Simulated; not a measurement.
Write the native input for the program that does the following.

```
Task                : relaxation of cell and atoms
Functional          : PBE
Dispersion          : D4
Potentials or basis : built-in PAW
Cutoff              : 420 eV (not typed: the program's choice for these potentials)
k mesh              : 5 × 5 × 5
Occupations         : fermi-dirac, width 0.05 eV
Spin                : collinear spin, ferromagnetic start
Starting moments    : [7.0, 0.0, 0.0, 0.0] μB
```

GdIn3:

```
Gd In
1.0
     4.63934    0.00000    0.00000
     0.00000    4.63934    0.00000
     0.00000    0.00000    4.63934
Gd In
1 3
Direct
  0.00000 0.00000 0.00000
  0.50000 0.50000 0.00000
  0.00000 0.50000 0.50000
  0.50000 0.00000 0.50000
```

The cell comes from a database or a generator and needn't be the stable form of this composition.

The input as run:

input.yaml

```yaml
crystal:
  lattice:
    - [4.63934027, 0.0, 0.0]
    - [0.0, 4.63934027, 0.0]
    - [0.0, 0.0, 4.63934027]
  atoms:
    - { symbol: Gd, position: [0.0, 0.0, 0.0], spin: 7.0 }
    - { symbol: In, position: [0.5, 0.5, 0.0] }
    - { symbol: In, position: [0.0, 0.5, 0.5] }
    - { symbol: In, position: [0.5, 0.0, 0.5] }
hamiltonian:
  xc: pbe
  pseudopotentials: { kind: paw }
  dispersion: d4
magnetization:
  spin_polarized: true
kpoints:
  mp_grid: { grid: [5, 5, 5] }
scf:
  occupations: { method: fermi_dirac, width: 0.05 }
output:
  forces: true
  stress: true
  eigenvalues: true
relax:
  f_tol: 0.01
  max_steps: 40
  cell: { stress_tol: 0.05 }
```

Potentials or basis: built-in PAW.

Command:

```sh
$ dft run input.yaml --threads 2 --pin off --max-ram 5632MiB --backend cpu --events-out ev --progress --plain --runs-dir out
```

It gave:

The relaxed volume is 24.40 Å³/atom. The relaxed cell is a = 4.604 Å, b = 4.604 Å, c = 4.604 Å, α = 90.00°, β = 90.00°, γ = 90.00°. The space group after relaxing (to 0.05 Å) is Pm-3m (No. 221). The energy gained by relaxing is 2.3 meV/atom. The ionic steps are 4. The pressure after relaxing is 0.0 GPa, the band gap on the k mesh is none (metal or under the smearing width) and the net moment is 6.90 μB per cell. The absolute moment is 7.19 μB per cell and the site moments are Gd +6.98; In -0.03 μB.

Caveat: the plane-wave basis is chosen anew once the cell has moved, so the energies of steps on either side of that aren't comparable; spin-orbit coupling is left out, which moves the levels of the heavy elements; without U or exact exchange the f levels are misplaced, which can shift volumes; pairwise dispersion overbinds metals, which lowers pressure and volume.

Run time: 12 s on 2 threads of Arm Neoverse V2, with other jobs on the host, peak memory 0.41 GiB.
